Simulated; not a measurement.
# In2Bi under changes of volume

One of the cells (28.306 Å³/atom); the others are scaled copies at fixed shape and fractional positions:

```
CELL_PARAMETERS angstrom
5.47600 0.00000 0.00000
-2.73800 4.74236 0.00000
0.00000 0.00000 6.54000
ATOMIC_POSITIONS crystal
Bi 0.66667 0.33333 0.75000
Bi 0.33333 0.66667 0.25000
In 0.66667 0.33333 0.25000
In 0.33333 0.66667 0.75000
In 0.00000 0.00000 0.50000
In 0.00000 0.00000 0.00000
```

| Quantity | Value |
| --- | --- |
| Program | unnamed code |
| Functional | PBEsol |
| Potentials or basis | built-in PAW |
| Cutoff | 420 eV (not typed: the program's choice for these potentials) |
| k mesh | 6 × 6 × 4 |
| Occupations | fermi-dirac, width 0.05 eV |
| Spin | no spin polarisation |

| volume (Å³/atom) | energy over the lowest point (meV/atom) | pressure (GPa) |
| --- | --- | --- |
| 26.608 | 10.50 | 2.6 |
| 27.174 | 3.30 | 1.4 |
| 27.740 | 0.00 | 0.4 |
| 28.306 | ? | ? |
| 28.872 | 3.43 | -1.3 |
| 29.439 | 9.37 | -2.0 |
| 30.005 | 17.66 | -2.7 |

Task: What does the run at 28.306 Å³/atom give?

Result: Energy over the lowest point 0.17 meV/atom; pressure -0.5 GPa.

Worked out: A Birch-Murnaghan fit of order 3 (a polynomial in V^(-2/3)) to the other rows has its minimum at 27.99 Å³/atom with B0 = V·E''(V) = 46 GPa and B' = 5.3 at fixed shape and positions, which overstates the stiffness. It gives 0.19 meV/atom at 28.306 Å³/atom, against the run's 0.17, and -dE/dV = -0.5 GPa, against -0.5.

Energies are extrapolated to zero smearing.

Caveats: the PAW data sets come from PBE, with cores solved anew for the run's functional, which leaves a small shift of forces and pressure.

Run times: 7 timed runs behind this (PBEsol single point; inputs of 6 atoms) took 5.5 to 7.7 s of wall time each (median 5.8 s), on one thread of Intel Xeon at 2.3 GHz. Launch command: `dft run input.yaml --threads 1 --pin off --max-ram 3584MiB --backend cpu --events-out ev --progress --plain --runs-dir out`. The hosts were shared, so the times are rough. The program was a development build.
